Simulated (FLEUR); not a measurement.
# Cu2Se (Berzelianite) (F-43m) in FLEUR: further runs

Runs on Cu2Se (Berzelianite). Level: PBE. Tasks: equation of state.

Program: FLEUR MaX-R8.1 (later development tree). These are calculated values, not measurements. Logs are shortened: lines on timing, memory, paths and dates and some standing lists are left out, and cuts for length are marked.

**1. The structure**

The structure is cubic, space group F-43m (No. 216). Conventional cell: a = 5.840 Å, b = 5.840 Å, c = 5.840 Å, α = 90.00°, β = 90.00°, γ = 90.00°. Se (site symmetry -43m) has 4 Cu at 2.53 Å as nearest neighbours. Cu (site symmetry -43m) is surrounded by 4 Cu at 2.53 Å. Cu (site symmetry -43m) is surrounded by 4 Se at 2.53 Å and 4 Cu at 2.53 Å.

**2. Equation of state, PBE, 15.60 Å³/atom (volume scaled by 0.94)**

inp.xml reads:

```xml
<?xml version="1.0" encoding="UTF-8" standalone="no"?>
<fleurInput fleurInputVersion="0.39">
   <comment>
      Cu2Se                                                                                               
   </comment>
   <calculationSetup>
      <cutoffs Kmax="4.0" Gmax="12.4" GmaxXC="12.4" numbands="0"/>
      <scfLoop itmax="60" minDistance="0.00001" maxIterBroyd="15" imix="Anderson" alpha="0.05" precondParam="0.0" spinf="2.0" sdNocoIR="T"/>
      <coreElectrons ctail="T" frcor="F" kcrel="0" coretail_lmax="0"/>
      <xcFunctional name="pbe" relativisticCorrections="F"/>
      <magnetism jspins="1"/>
      <soc l_soc="F" theta="0.0" phi="0.0" spav="F"/>
      <expertModes spex="0" secvar="F"/>
      <geometryOptimization l_f="F" forcealpha="1.0" forcemix="BFGS" epsdisp="0.0005" epsforce="0.0002"/>
      <ldaU l_linMix="F" mixParam="0.05" spinf="1.0"/>
   </calculationSetup>
   <cell>
      <bzIntegration valenceElectrons="54.0" mode="hist" fermiSmearingEnergy="0.00183747">
         <kPointListSelection listName="default-1"/>
         <!-- k-points included here -->
         <xi:include xmlns:xi="http://www.w3.org/2001/XInclude" href="kpts.xml"> </xi:include>
      </bzIntegration>
      <!-- symmetry operations included here -->
      <xi:include xmlns:xi="http://www.w3.org/2001/XInclude" href="sym.xml"> </xi:include>
      <bulkLattice scale="0.9795861087">
         <bravaisMatrix>
            <row-1>    0.0000000000000000     5.5180002838319995     5.5180002838319995</row-1>
            <row-2>    5.5180002838319995     0.0000000000000000     5.5180002838319995</row-2>
            <row-3>    5.5180002838319995     5.5180002838319995     0.0000000000000000</row-3>
         </bravaisMatrix>
      </bulkLattice>
   </cell>
   <atomSpecies>
      <species name="Selenium (Se)" element="Se" atomicNumber="34">
         <mtSphere radius="2.15" gridPoints="731" logIncrement="0.017"/>
         <atomicCutoffs lmax="9" lnonsphr="7"/>
         <electronConfig flipSpins="F">
            <coreConfig>(1s1/2) (2s1/2) (2p1/2) (2p3/2) (3s1/2) (3p1/2) (3p3/2)</coreConfig>
            <valenceConfig>(3d3/2) (3d5/2) (4s1/2) (4p1/2) (4p3/2)</valenceConfig>
            <stateOccupation state="(4p1/2)" spinUp="0.666667" spinDown="0.666667"/>
            <stateOccupation state="(4p3/2)" spinUp="1.333333" spinDown="1.333333"/>
         </electronConfig>
         <energyParameters s="4" p="4" d="4" f="4"/>
         <lo type="SCLO" l="2" n="3" eDeriv="0"/>
         <lo type="SCLO" l="0" n="4" eDeriv="2"/>
         <lo type="SCLO" l="1" n="4" eDeriv="2"/>
         <lo type="SCLO" l="3" n="4" eDeriv="2"/>
      </species>
      <species name="Copper (Cu)" element="Cu" atomicNumber="29">
         <mtSphere radius="2.15" gridPoints="731" logIncrement="0.017"/>
         <atomicCutoffs lmax="9" lnonsphr="7"/>
         <electronConfig flipSpins="F">
            <coreConfig>(1s1/2) (2s1/2) (2p1/2) (2p3/2)</coreConfig>
            <valenceConfig>(3s1/2) (3p1/2) (3p3/2) (4s1/2) (3d3/2) (3d5/2)</valenceConfig>
            <stateOccupation state="(4s1/2)" spinUp="0.500000" spinDown="0.500000"/>
         </electronConfig>
         <energyParameters s="4" p="4" d="3" f="4"/>
         <lo type="SCLO" l="0" n="3" eDeriv="0"/>
         <lo type="SCLO" l="1" n="3" eDeriv="0"/>
         <lo type="SCLO" l="1" n="3" eDeriv="1"/>
         <lo type="SCLO" l="2" n="3" eDeriv="2"/>
         <lo type="SCLO" l="3" n="4" eDeriv="2"/>
      </species>
   </atomSpecies>
   <atomGroups>
      <atomGroup species="Selenium (Se)">
         <relPos label="                   1">.0000000000 .0000000000 .0000000000</relPos>
         <force calculate="T" relaxXYZ="TTT"/>
      </atomGroup>
      <atomGroup species="Copper (Cu)">
         <relPos label="                   2">1.000/2.000 1.000/2.000 1.000/2.000</relPos>
         <force calculate="T" relaxXYZ="TTT"/>
      </atomGroup>
      <atomGroup species="Copper (Cu)">
         <relPos label="                   3">-1.000/4.000 -1.000/4.000 -1.000/4.000</relPos>
         <force calculate="T" relaxXYZ="TTT"/>
      </atomGroup>
   </atomGroups>
   <output dos="F" band="F" slice="F">
      <checks vchk="F" cdinf="F"/>
      <bandDOS minEnergy="-.5*Htr" maxEnergy="0.5*Htr" sigma="0.015" storeEVData="T"/>
      <vacuumDOS vacdos="F" integ="F" star="F" nstars="0" locx1="0.0" locy1="0.0" locx2="0.0" locy2="0.0" nstm="0" tworkf="0.0"/>
      <unfoldingBand unfoldBand="F" supercellX="1" supercellY="1" supercellZ="1"/>
      <plotting iplot="0" polar="F">
         <plot TwoD="T" vec1="  1.0  0.0  0.0" vec2="  0.0  1.0  0.0" vec3="  0.0  0.0  1.0" zero="  0.0  0.0  0.0" file="plot"/>
      </plotting>
      <chargeDensitySlicing numkpt="0" minEigenval="0.0" maxEigenval="0.0" nnne="0" pallst="F"/>
      <specialOutput eonly="F"/>
      <moessbauerParams electricFieldGradient="T" isomerShift="T" coreHyperfine="T" valenceHyperfine="T"/>
      <magneticCircularDichroism mcd="F" energyLo="-10.0" energyUp="0.0"/>
   </output>
  <!-- We include the file relax.xml here to enable relaxations (see documentation) -->
  <xi:include xmlns:xi="http://www.w3.org/2001/XInclude" href="relax.xml"> <xi:fallback/> </xi:include>
</fleurInput>
```

Potentials or basis: all-electron, FLAPW.

Launch:

```sh
inpgen -f crystal.txt -profile fastHighL
# inp.xml edited to the form shown
fleur_MPI
```

What it wrote:

```text
Welcome to FLEUR        (www.flapw.de)
      MaX-Release 8.1          (www.max-centre.eu)

 ========== k-point set info ==========
 Selected k-point list: default-1
 k-point list type: mesh
 8 x 8 x 8
 Number of k points: 29

 ------------Calculation Setup---------------------------
 Number of MPI-tasks      :            1
 Number of PE/node        :            1
 Number of OMP-threads    :            1
 Most efficient MPI parallelization for:
           1          29
 Additional eigenvalue parallelization possible
 Number of basis functions:          465
 Approximate size of matrices (H+S) per k-point:         0.006 GB
 --------------------------------------------------------
 Iteration:     1   Distance:      22.25661002 me/bohr^3
 Iteration:     2   Distance:      14.69069954 me/bohr^3
 Iteration:     3   Distance:       5.36871545 me/bohr^3
 Iteration:     4   Distance:       4.88523465 me/bohr^3
 Iteration:     5   Distance:       4.59322783 me/bohr^3
 Iteration:     6   Distance:       1.25370187 me/bohr^3
 Iteration:     7   Distance:       2.12158194 me/bohr^3
 Iteration:     8   Distance:       0.48448138 me/bohr^3
 Iteration:     9   Distance:       0.35873038 me/bohr^3
 Iteration:    10   Distance:       0.24607619 me/bohr^3
 Iteration:    11   Distance:       0.05027742 me/bohr^3
 Iteration:    12   Distance:       0.02965932 me/bohr^3
 Iteration:    13   Distance:       0.00454267 me/bohr^3
 Iteration:    14   Distance:       0.00322655 me/bohr^3
 Iteration:    15   Distance:       0.00031597 me/bohr^3
 Iteration:    16   Distance:       0.00023667 me/bohr^3
 Iteration:    17   Distance:       0.00012257 me/bohr^3
 Iteration:    18   Distance:       0.00007742 me/bohr^3
 Iteration:    19   Distance:       0.00002178 me/bohr^3
 Iteration:    20   Distance:       0.00001191 me/bohr^3
 Iteration:    21   Distance:       0.00000594 me/bohr^3

 ********************************************************************
 Run finished successfully
 Stop message:
   all done
 ********************************************************************
```

It took 78 s on 1 thread of Arm Neoverse V1, shared host; peak memory 0.08 GiB.

What came out:

```yaml
Free_energy: -156201.3242 eV
Band_gap_on_the_k_mesh: none (metal or under the smearing width)
Valence_electrons_inside_the_program's_atomic_spheres: Se 13.71; Cu 17.66, 17.75 (radii Se 2.15, Cu 2.15 bohr)
```

Caveat: the plane-wave cutoff is short for the semicore states, which can make moduli rough; the run has no spin polarisation.

**3. Equation of state, PBE, 15.93 Å³/atom (volume scaled by 0.96)**

Changes to inp.xml since step 2:

```diff
@@ -24,3 +24,3 @@
       <xi:include xmlns:xi="http://www.w3.org/2001/XInclude" href="sym.xml"> </xi:include>
-      <bulkLattice scale="0.9795861087">
+      <bulkLattice scale="0.9864848297">
          <bravaisMatrix>
```

Potentials or basis: all-electron, FLAPW.

Launch:

```sh
inpgen -f crystal.txt -profile fastHighL
# inp.xml edited to the form shown
fleur_MPI
```

Wall time 77 s (1 thread of Arm Neoverse V1, shared host); peak memory 0.08 GiB.

Results (log left out):

| Property | Result |
| --- | --- |
| Free energy | -156201.3418 eV |
| Band gap on the k mesh | none (metal or under the smearing width) |
| Valence electrons inside the program's atomic spheres | Se 13.70; Cu 17.65, 17.73 (radii Se 2.15, Cu 2.15 bohr) |

Caveat: the plane-wave cutoff is short for the semicore states, which can make moduli rough; the run has no spin polarisation.

**4. Equation of state, PBE, 16.27 Å³/atom (volume scaled by 0.98)**

Changes to inp.xml since step 3:

```diff
@@ -24,3 +24,3 @@
       <xi:include xmlns:xi="http://www.w3.org/2001/XInclude" href="sym.xml"> </xi:include>
-      <bulkLattice scale="0.9864848297">
+      <bulkLattice scale="0.9932883884">
          <bravaisMatrix>
```

Launch:

```sh
inpgen -f crystal.txt -profile fastHighL
# inp.xml edited to the form shown
fleur_MPI
```

Wall time 84 s (1 thread of Arm Neoverse V1, shared host); peak memory 0.08 GiB.

The run converged. Its results:

| Property | Result |
| --- | --- |
| Free energy | -156201.3499 eV |
| Band gap on the k mesh | none (metal or under the smearing width) |
| Valence electrons inside the program's atomic spheres | Se 13.69; Cu 17.63, 17.71 (radii Se 2.15, Cu 2.15 bohr) |

Caveat: the plane-wave cutoff is short for the semicore states, which can make moduli rough; the run has no spin polarisation.

**5. Equation of state, PBE, 16.60 Å³/atom**

Changes to inp.xml since step 4:

```diff
@@ -24,3 +24,3 @@
       <xi:include xmlns:xi="http://www.w3.org/2001/XInclude" href="sym.xml"> </xi:include>
-      <bulkLattice scale="0.9932883884">
+      <bulkLattice scale="1.0000000000">
          <bravaisMatrix>
```

Launch:

```sh
inpgen -f crystal.txt -profile fastHighL
# inp.xml edited to the form shown
fleur_MPI
```

Wall time 82 s (1 thread of Arm Neoverse V1, shared host); peak memory 0.07 GiB.

Results (log left out):

- Free energy: -156201.3433 eV
- Band gap on the k mesh: none (metal or under the smearing width)
- Valence electrons inside the program's atomic spheres: Se 13.68; Cu 17.62, 17.69 (radii Se 2.15, Cu 2.15 bohr)

Caveat: the plane-wave cutoff is short for the semicore states, which can make moduli rough; the run has no spin polarisation.

**6. Equation of state, PBE, 16.93 Å³/atom (volume scaled by 1.02)**

Changes to inp.xml since step 5:

```diff
@@ -24,3 +24,3 @@
       <xi:include xmlns:xi="http://www.w3.org/2001/XInclude" href="sym.xml"> </xi:include>
-      <bulkLattice scale="1.0000000000">
+      <bulkLattice scale="1.0066227096">
          <bravaisMatrix>
```

Potentials or basis: all-electron, FLAPW.

Launch:

```sh
inpgen -f crystal.txt -profile fastHighL
# inp.xml edited to the form shown
fleur_MPI
```

It took 88 s on 1 thread of Arm Neoverse V1, shared host; peak memory 0.07 GiB.

The run converged. Its results:

| Item | Value |
| --- | --- |
| Free energy | -156201.3265 eV |
| Band gap on the k mesh | none (metal or under the smearing width) |
| Valence electrons inside the program's atomic spheres | Se 13.67; Cu 17.61, 17.68 (radii Se 2.15, Cu 2.15 bohr) |

Caveat: the plane-wave cutoff is short for the semicore states, which can make moduli rough; the run has no spin polarisation.

**7. Equation of state, PBE, 17.26 Å³/atom (volume scaled by 1.04)**

Changes to inp.xml since step 6:

```diff
@@ -24,3 +24,3 @@
       <xi:include xmlns:xi="http://www.w3.org/2001/XInclude" href="sym.xml"> </xi:include>
-      <bulkLattice scale="1.0066227096">
+      <bulkLattice scale="1.0131594038">
          <bravaisMatrix>
```

Launch:

```sh
inpgen -f crystal.txt -profile fastHighL
# inp.xml edited to the form shown
fleur_MPI
```

Run time: 87 s. Hardware: 1 thread of Arm Neoverse V1, shared host; peak memory 0.07 GiB.

The run converged. Its results:

```
Free energy                                           : -156201.3024 eV
Band gap on the k mesh                                : none (metal or under the smearing width)
Valence electrons inside the program's atomic spheres : Se 13.66; Cu 17.60, 17.66 (radii Se 2.15, Cu 2.15 bohr)
```

Caveat: the plane-wave cutoff is short for the semicore states, which can make moduli rough; the run has no spin polarisation.

**8. Equation of state, PBE, 17.59 Å³/atom (volume scaled by 1.06)**

Changes to inp.xml since step 7:

```diff
@@ -24,3 +24,3 @@
       <xi:include xmlns:xi="http://www.w3.org/2001/XInclude" href="sym.xml"> </xi:include>
-      <bulkLattice scale="1.0131594038">
+      <bulkLattice scale="1.0196128224">
          <bravaisMatrix>
```

Launch:

```sh
inpgen -f crystal.txt -profile fastHighL
# inp.xml edited to the form shown
fleur_MPI
```

It took 91 s on 1 thread of Arm Neoverse V1, shared host; peak memory 0.07 GiB.

The run converged. Its results:

| Item | Value |
| --- | --- |
| Free energy | -156201.2716 eV |
| Band gap on the k mesh | none (metal or under the smearing width) |
| Valence electrons inside the program's atomic spheres | Se 13.65; Cu 17.59, 17.65 (radii Se 2.15, Cu 2.15 bohr) |

Caveat: the plane-wave cutoff is short for the semicore states, which can make moduli rough; the run has no spin polarisation.

**9. Equation of state, PBE**

Potentials or basis: all-electron, FLAPW.

This step only gathers the single runs of the series.

Results:

```
Equilibrium volume : 16.25 Å³/atom
Bulk modulus       : 92 GPa
```

Energy against volume, from the lowest point:
```csv
volume (Å³/atom),energy (meV/atom)
15.602,8.57
15.934,2.71
16.266,0.00
16.598,2.20
16.930,7.80
17.262,15.83
17.594,26.10
```

Caveat: the plane-wave cutoff is short for the semicore states, which can make moduli rough; the run has no spin polarisation.
